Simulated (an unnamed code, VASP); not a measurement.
**Two plane-wave programs on CdTe**

```
CELL_PARAMETERS angstrom
2.36054 -4.03615 0.00000
2.36054 4.03615 0.00000
0.00000 0.00000 7.63690
ATOMIC_POSITIONS crystal
Cd 0.84847 0.15153 0.99983
Cd 0.15153 0.84847 0.49983
Te 0.18219 0.81781 0.87517
Te 0.79068 0.24236 0.36183
```

Change from the starting cell: one atom moved.

Alike in both runs: task single point; functional PBE; k mesh 8 × 8 × 4; occupations gaussian, width 0.02 eV; no spin polarisation.

|  | VASP | unnamed code |
| --- | --- | --- |
| version | VASP 6.6.1 | unnamed code |
| potentials or method | VASP PAW PBE potentials, release 64 (Cd, Te) | scalar-relativistic, plane waves, PAW |
| plane-wave cutoff (eV) | 520 | 420 |
| valence electrons in the cell | 36 | 72 |

The unnamed code gave:

```
gap on the k mesh at the Fermi level (eV)       : 0.50
least direct gap on the mesh (eV)               : 0.50
pressure (GPa)                                  : 0.2
largest component of the traceless stress (GPa) : 1.55
rms of the force components (eV/Å)              : 0.373
```

Estimate VASP's values.

gap on the k mesh at the Fermi level (eV): 0.49; least direct gap on the mesh (eV): 0.49; pressure (GPa): 0.3; largest component of the traceless stress (GPa): 1.57; rms of the force components (eV/Å): 0.378.

Atom by atom the forces differ by 0.006 eV/Å (rms over components). The two sets of potentials don't hold the same shells in valence.

Caveats: spin-orbit coupling is left out, which moves the levels of the heavy elements.

How long it took:

|  | VASP | unnamed code |
| --- | --- | --- |
| wall time | not given | 122 s |
| run on | 1 core | 1 thread |
| processor | AMD EPYC 9R14 (Zen 4) | not recorded |
| launch command | `mpirun -np 1 vasp_std > vasp.out` | `dft run input.yaml --threads 1 --pin off --max-ram 1331MiB --backend cpu --events-out ev --progress --plain --runs-dir out` |

Each time is that of a single run on a shared host, so it is rough. A run may also have computed things that aren't shown. The unnamed code was a development build.
